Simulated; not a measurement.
MgSe: convergence with cutoff

The system is MgSe.

```
Se Mg
1.0
     0.00000    2.72550    2.72550
     2.72550    0.00000    2.72550
     2.72550    2.72550    0.00000
Se Mg
1 1
Direct
  0.50000 0.50000 0.50000
  0.00000 0.00000 0.00000
```

```yaml
Program: an electronic-structure code
Task: convergence study
Functional: LDA
Potentials_or_basis: all-electron LAPW, scalar-relativistic
Cutoff: 80 eV
Density_cutoff: 320 eV
Basis_error_allowed: 0.001 eV/atom
k_mesh: 8 × 8 × 8
Occupations: fermi-dirac, width 0.05 eV
Spin: no spin polarisation
```

These are the settings of the first run; the series varies cutoff, with any setting tied to it.

Hardware: 1 thread of Arm Neoverse V1, with other jobs on the host.

Problem. The values tried are 80 eV, 110 eV, 140 eV, 180 eV, 230 eV, 290 eV, 360 eV, 450 eV, 560 eV, loosest first. From which on does the energy stay within 1 meV/atom of the tightest run that finished?

Solution. From 180 eV on.

| cutoff | energy less the tightest run, at zero smearing (meV/atom) | pressure (GPa) | SCF cycles | CPU time (s) | peak memory (GiB) |
| --- | --- | --- | --- | --- | --- |
| 80 eV | 46.48 | -1.48 | 7 | 2.7 | 0.22 |
| 110 eV | 9.75 | -1.96 | 7 | 3.1 | 0.22 |
| 140 eV | 2.48 | -2.07 | 7 | 3.6 | 0.23 |
| 180 eV | 0.45 | -2.10 | 7 | 4.1 | 0.24 |
| 230 eV | 0.05 | -2.11 | 7 | 5 | 0.26 |
| 290 eV | 0.01 | -2.11 | 7 | 7.2 | 0.29 |
| 360 eV | 0.00 | -2.11 | 7 | 9.2 | 0.33 |
| 450 eV | 0.00 | -2.11 | 7 | 15 | 0.42 |
| 560 eV | 0.00 | -2.11 | 7 | 22 | 0.54 |

Against the tightest run, the pressure stays within 0.1 GPa from 140 eV on. The tightest run that finished is the yardstick and may itself not be fully converged.
